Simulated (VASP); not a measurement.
# CsCl (Pm-3m) in VASP: relaxation of cell and atoms with HSE06

Aim: the relaxation of cell and atoms of CsCl with HSE06.

All numbers are computed with VASP 6.6.1; they aren't measurements. Logs are shortened: lines on timing, memory, paths and dates and some standing lists are left out, and cuts for length are marked.

**1. The cell of the first run**

Symmetry: Pm-3m, No. 221, cubic system. Conventional cell: a = 4.123 Å, b = 4.123 Å, c = 4.123 Å, α = 90.00°, β = 90.00°, γ = 90.00°. Cs (site symmetry m-3m) has 8 Cl at 3.57 Å and 6 Cs at 4.12 Å within 4.7 Å. Cl (site symmetry m-3m) has 8 Cs at 3.57 Å and 6 Cl at 4.12 Å within 4.7 Å.

**2. Relaxation of cell and atoms, HSE06**

POSCAR

```
CsCl
1.0
    4.1230000000      0.0000000000      0.0000000000
    0.0000000000      4.1230000000      0.0000000000
    0.0000000000      0.0000000000      4.1230000000
Cs Cl
1 1
Direct
    0.0000000000      0.0000000000      0.0000000000
    0.5000000000      0.5000000000      0.5000000000
```

INCAR.step1

```
PREC = Accurate
ENCUT = 500
EDIFF = 1E-5
ISMEAR = 0
SIGMA = 0.02
LREAL = False
LASPH = True
NELM = 120
ALGO = Normal
LWAVE = True
LCHARG = False
GGA = PE
NBANDS = 15
GGA_COMPAT = False
IBRION = 2
ISIF = 3
EDIFFG = -0.005
NELMIN = 4
NSW = 100
LUSENCCL = False
```

INCAR.step2

```
PREC = Accurate
ENCUT = 500
EDIFF = 1E-7
ISMEAR = 0
SIGMA = 0.02
LREAL = False
LASPH = True
NELM = 120
ALGO = Normal
ISIF = 3
LWAVE = False
LCHARG = False
GGA = PE
LHFCALC = True
HFSCREEN = 0.2079
PRECFOCK = Normal
IBRION = 2
NSW = 35
EDIFFG = -0.005
ISTART = 1
GGA_COMPAT = False
NELMIN = 4
LUSENCCL = False
```

KPOINTS

```
Automatic mesh
0
Gamma
  4 4 4
```

Potentials or basis: VASP PAW PBE potentials, release 64 (Cs_sv, Cl).

Started as:

```sh
> cat potpaw_PBE.64/Cs_sv/POTCAR potpaw_PBE.64/Cl/POTCAR > POTCAR
> cp INCAR.step1 INCAR
> mpirun -np 1 vasp_std > vasp.out
> cp INCAR.step2 INCAR
> mpirun -np 1 vasp_std > vasp.out
```

OUTCAR:

```text
PREC = Accurate
   ENCUT = 500
   EDIFF = 1E-7
   ISMEAR = 0
   LREAL = False
   LASPH = True
   NELM = 120
   ISIF = 3
   GGA = PE
   LHFCALC = True
   HFSCREEN = 0.2079
   PRECFOCK = Normal
   IBRION = 2
   NSW = 35
   EDIFFG = -0.005
   ISTART = 1
   NELMIN = 4

 ion  position               nearest neighbor table
   1  0.000  0.000  0.000-
   2  0.500  0.500  0.500-

  LATTYP: Found a simple cubic cell.
 ALAT       =     4.1230000000

  Lattice vectors:

 A1 = (   4.1230000000,   0.0000000000,   0.0000000000)
 A2 = (   0.0000000000,   4.1230000000,   0.0000000000)
 A3 = (   0.0000000000,   0.0000000000,   4.1230000000)

Analysis of symmetry for initial positions (statically):
=====================================================================
 Subroutine PRICEL returns:
 Original cell was already a primitive cell.

 Routine SETGRP: Setting up the symmetry group for a
 simple cubic supercell.

 Subroutine GETGRP returns: Found 48 space group operations
 (whereof 48 operations were pure point group operations)
 out of a pool of 48 trial point group operations.

The static configuration has the point symmetry O_h .

Analysis of symmetry for dynamics (positions and initial velocities):
=====================================================================
 Subroutine PRICEL returns:
 Original cell was already a primitive cell.

 Routine SETGRP: Setting up the symmetry group for a
 simple cubic supercell.

 Subroutine GETGRP returns: Found 48 space group operations
 (whereof 48 operations were pure point group operations)
 out of a pool of 48 trial point group operations.

The dynamic configuration has the point symmetry O_h .

 Subroutine INISYM returns: Found 48 space group operations
 (whereof 48 operations are pure point group operations),
 and found     1 'primitive' translations

----------------------------------------------------------------------------------------

                                     Primitive cell

  volume of cell :      70.0874

  direct lattice vectors                    reciprocal lattice vectors
[... 67 lines left out ...]
   LNONCOLLINEAR =      F non collinear calculations
   LSORBIT =      F    spin-orbit coupling
   LASPH  =      T    aspherical Exc in radial PAW
   ENCUT  =  500.0 eV  36.75 Ry    6.06 a.u.   7.52  7.52  7.52*2*pi/ulx,y,z
   NELM   =    120;   NELMIN=  4; NELMDL=  0     # of ELM steps
   EDIFF  = 0.1E-06   stopping-criterion for ELM
   LREAL  =      F    real-space projection
   EDIFFG = -.5E-02   stopping-criterion for IOM
   NSW    =     35    number of steps for IOM
   IBRION =      2    ionic relax: 0-MD 1-quasi-New 2-CG
   NFREE  =      1    steps in history (QN), initial steepest desc. (CG)
   ISIF   =      3    stress and relaxation
   ISYM   =      3    0-nonsym 1-usesym 2-fastsym
   POTIM  = 0.5000    time-step for ionic-motion
   TEBEG  =    0.0;   TEEND  =   0.0 temperature during run
   PSTRESS=    0.0 pullay stress
   NELECT =      16.0000    total number of electrons
   NUPDOWN=      -1.0000    fix difference up-down
   EMIN   =  10.00;   EMAX   =-10.00  energy-range for DOS
   EFERMI =   0.00;   METHOD = LEGACY
   ISMEAR =     0;   SIGMA  =   0.02  broadening in eV -4-tet -1-fermi 0-gaus
   EFERMI_NEDOS =   21; number of points for ismear=-14 and -15
   IALGO  =     38    algorithm
   IMIX   =      1    mixing-type and parameters
     AMIX     =   0.40;   BMIX     =  1.00
     AMIX_MAG =   1.60;   BMIX_MAG =  1.00
  volume/ion in A,a.u.               =      35.04       236.49
  Fermi-wavevector in a.u.,A,eV,Ry     =   1.000541  1.890748 13.620547  1.001082
  Thomas-Fermi vector in A             =   2.132904
   LORBIT       =      0    0 simple, 1 ext, 2 COOP (PROOUT), +10 PAW based schemes
   GGA     = PE    functional components
   LHFCALC =     T    Hartree Fock is set to
   PRECFOCK=normal    Normal, Fast or Accurate (Low or Medium for compatibility)
   ENCUT4O =  -1.0   cutoff for four orbital integrals eV
   NKREDX  =     1    reduce k-point grid by
   NKREDY  =     1    reduce k-point grid by
   NKREDZ  =     1    reduce k-point grid by
   AEXX    =    0.2500 exact exchange contribution
   HFSCREEN=    0.2079 screening length (either q_TF or 0.3 A-1)
   HFSCREENC=   0.2079 screening length for correlation (either q_TF or 0.3 A-1)
   ENCUTFOCK=  -1.0 apply spherical cutoff to Coloumb kernel
   IVDW    =     0    specifies the selected vdW correction
   LEPSILON=     F    determine dielectric tensor
   LRPA    =     F    only Hartree local field effects (RPA)
 conjugate gradient relaxation of ions
 non-spin polarized calculation
 Gauss-broadening in eV      SIGMA  =   0.02
  energy-cutoff  :      500.00
  volume of cell :       70.09
 maximum number of plane-waves:      1800
  NGX = 24; NGY = 24; NGZ = 24

--------------------------------------- Ionic step        1  -------------------------------------------

 number of electron      16.0000001 magnetization

 Free energy of the ion-electron system (eV)
  ---------------------------------------------------
  ext. energy  EPLUGINS =         0.00000000
  ---------------------------------------------------
  free energy    TOTEN  =        -7.62137939 eV

  energy without entropy =       -7.62137939  energy(sigma->0) =       -7.62137939

------------------------ aborting loop because EDIFF is reached ----------------------------------------

  FORCE on cell =-STRESS in cart. coord.  units (eV):
  Direction    XX          YY          ZZ          XY          YZ          ZX
  --------------------------------------------------------------------------------------
  -------------------------------------------------------------------------------------
  Total        0.2827692      0.2827692      0.2827692     -0.0000000      0.0000000      0.0000000
  in kB        6.4640192      6.4640192      6.4640192     -0.0000000      0.0000000      0.0000000
  external PRESSURE =       6.4640192 kB  Pullay stress =       0.0000000 kB
[... 59 lines left out ...]
--------------------------------------- Ionic step        3  -------------------------------------------

 number of electron      15.9999994 magnetization

 Free energy of the ion-electron system (eV)
  ---------------------------------------------------
  ext. energy  EPLUGINS =         0.00000000
  ---------------------------------------------------
  free energy    TOTEN  =        -7.62656216 eV

  energy without entropy =       -7.62656216  energy(sigma->0) =       -7.62656216

 E-fermi :  -1.2883     XC(G=0):  -6.7516

 val. band max:       -1.4639889567   @ k =   0.0000   0.0000   0.0000
 cond. band min:       4.9296429412   @ k =   0.0000   0.0000   0.0000
 fundamental gap:      6.3936318979
 Fermi energy:        -1.2882754374

 k-point     1 :       0.0000    0.0000    0.0000
  band No.  band energies     occupation
      1     -22.1145      2.00000
      2     -14.7446      2.00000
      3      -7.6061      2.00000
      4      -7.6061      2.00000
      5      -7.6061      2.00000
      6      -1.4640      2.00000
      7      -1.4640      2.00000
      8      -1.4640      2.00000
      9       4.9296      0.00000
     10       5.2384      0.00000
     11       5.2384      0.00000
     12       9.9821      0.00000
[... 162 lines left out ...]
  FREE ENERGIE OF THE ION-ELECTRON SYSTEM (eV)
  ---------------------------------------------------
  free  energy   TOTEN  =        -7.6265621604 eV

  energy  without entropy=       -7.6265621604  energy(sigma->0) =       -7.62656216

 reached required accuracy - stopping structural energy minimisation
```

It took 11 min on 1 × NVIDIA H100 80GB with 1 thread of AMD EPYC 7R13 (Zen 3), shared host; peak memory 1.2 GiB.

What came out:

```
Free energy                           : -7.6266 eV
Relaxed volume                        : 36.42 Å³/atom
Relaxed cell                          : a = 4.176 Å, b = 4.176 Å, c = 4.176 Å, α = 90.00°, β = 90.00°, γ = 90.00°
Space group after relaxing (to 0.1 Å) : Pm-3m (No. 221)
Energy gained by relaxing             : 2.6 meV/atom
Ionic steps                           : 3
Pressure after relaxing               : 0.0 GPa
Band gap on the k mesh                : 6.39 eV
```

The path:
```tsv
step	energy change (eV)	largest force (eV/Å)	pressure (GPa)	volume (Å³)
1	0.0000	0.0000	0.65	70.09
2	-0.0041	0.0000	0.28	71.53
3	-0.0052	0.0000	-0.02	72.84
```

Final structure:
```
CELL_PARAMETERS angstrom
4.17621 0.00000 0.00000
0.00000 4.17621 0.00000
0.00000 0.00000 4.17621
ATOMIC_POSITIONS crystal
Cs 0.00000 0.00000 0.00000
Cl 0.50000 0.50000 0.50000
```

Caveat: the PAW data sets were made with another functional, which shifts forces and pressure a little; spin-orbit coupling is left out, which moves the levels of the heavy elements. Zero-point motion and thermal expansion aren't in these numbers.
